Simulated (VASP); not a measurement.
The system is TiNi.

```
CELL_PARAMETERS angstrom
2.98807 0.00000 0.00000
0.00000 2.98807 0.00000
0.00000 0.00000 2.98807
ATOMIC_POSITIONS crystal
Ni 0.00000 0.00000 0.00000
Ti 0.50000 0.50000 0.50000
```

The cell comes from a database or a generator and needn't be the stable form of this composition.

| Item | Value |
| --- | --- |
| Program | VASP 6.6.1 |
| Task | relaxation of cell and atoms |
| Functional | revPBE |
| Potentials or basis | VASP PAW PBE potentials, release 64 (Ni, Ti_sv) |
| Cutoff | 600 eV |
| k mesh | 9 × 9 × 9 |
| Occupations | fermi-dirac, width 0.1 eV |
| Spin | collinear spin, ferromagnetic start |
| Starting moments | [1.0, 1.0] μB |
| Hubbard terms | Ni d U = 6.2 eV, J = 0.5 eV, Ti d U = 3 eV, J = 0.5 eV |

At the start: pressure 5.7 GPa; volume 13.34 Å³/atom.

Question: How do energy, volume and symmetry change on relaxing?

Answer: Over 3 steps the energy falls by 8.2 meV/atom and the volume is 13.84 Å³/atom (+3.7 %); space group Pm-3m (No. 221, to 0.05 Å); moment 0.00 μB per cell.

The path:
```csv
step,energy change (eV),largest force (eV/Å),pressure (GPa),volume (Å³)
1,0.0000,0.0000,5.75,26.68
2,-0.0155,0.0000,-1.21,27.90
3,-0.0165,0.0000,0.00,27.68
```

Final structure:
```cif
data_structure
_symmetry_space_group_name_H-M 'P 1'
_symmetry_Int_Tables_number 1
_cell_length_a 3.0249
_cell_length_b 3.0249
_cell_length_c 3.0249
_cell_angle_alpha 90.000
_cell_angle_beta 90.000
_cell_angle_gamma 90.000
_cell_volume 27.68
loop_
_atom_site_label
_atom_site_type_symbol
_atom_site_fract_x
_atom_site_fract_y
_atom_site_fract_z
_atom_site_occupancy
Ni1 Ni 0.00000 0.00000 0.00000 1
Ti1 Ti 0.50000 0.50000 0.50000 1
```

Caveat: the PAW data sets were made with another functional, which shifts forces and pressure a little; the U is typed as a test and isn't derived for this compound.

The revPBE+U cell relaxation behind this (2 atoms in its input) needed 15 min on one MPI rank of AMD EPYC 7R13 (Zen 3). The host was shared with other jobs.
